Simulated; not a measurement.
**TaP: single point with PBE**

TaP:

```
CELL_PARAMETERS angstrom
-1.66250 1.66250 5.70070
1.66250 -1.66250 5.70070
1.66250 1.66250 -5.70070
ATOMIC_POSITIONS crystal
Ta 0.74958 0.74958 0.00000
Ta 0.49958 0.99958 0.50000
P 0.16642 0.16642 0.00000
P 0.91642 0.41642 0.50000
```

The cell is a database's computed one.

| Item | Value |
| --- | --- |
| Program | unnamed code |
| Task | single point |
| Functional | PBE |
| Potentials or basis | all-electron LAPW, scalar-relativistic |
| Cutoff | 258 eV (chosen from the basis error) |
| Basis error allowed | 0.001 eV/atom |
| k mesh | 11 × 11 × 11 |
| Occupations | fermi-dirac, width 0.05 eV |
| Spin | no spin polarisation |

| Item | Value |
| --- | --- |
| Pressure | 1.7 GPa |
| Largest force | 0.012 eV/Å |
| Band gap on the k mesh | none (metal or under the smearing width) |

Forces on the atoms (eV/Å):
```
Ta   0.000  0.000 -0.012
Ta   0.000  0.000 -0.012
P    0.000  0.000  0.012
P    0.000  0.000  0.012
```

Stress tensor (GPa, compression positive):
```
1.92 0.00 0.00
0.00 1.92 0.00
0.00 0.00 1.18
```

Levels at points of the mesh, in eV from the Fermi level:
| k point | band 48 | band 49 | band 50 | band 51 | band 52 | band 53 |
| --- | --- | --- | --- | --- | --- | --- |
| (0.00, 0.00, 0.00) | -1.97 | -1.62 | -1.62 | 1.07 | 2.02 | 2.59 |

Wall time 2.1 min on 2 threads of Arm Neoverse V1, on a shared host, peak memory 0.99 GiB.

Spin-orbit coupling is left out, which matters for the levels of Ta.
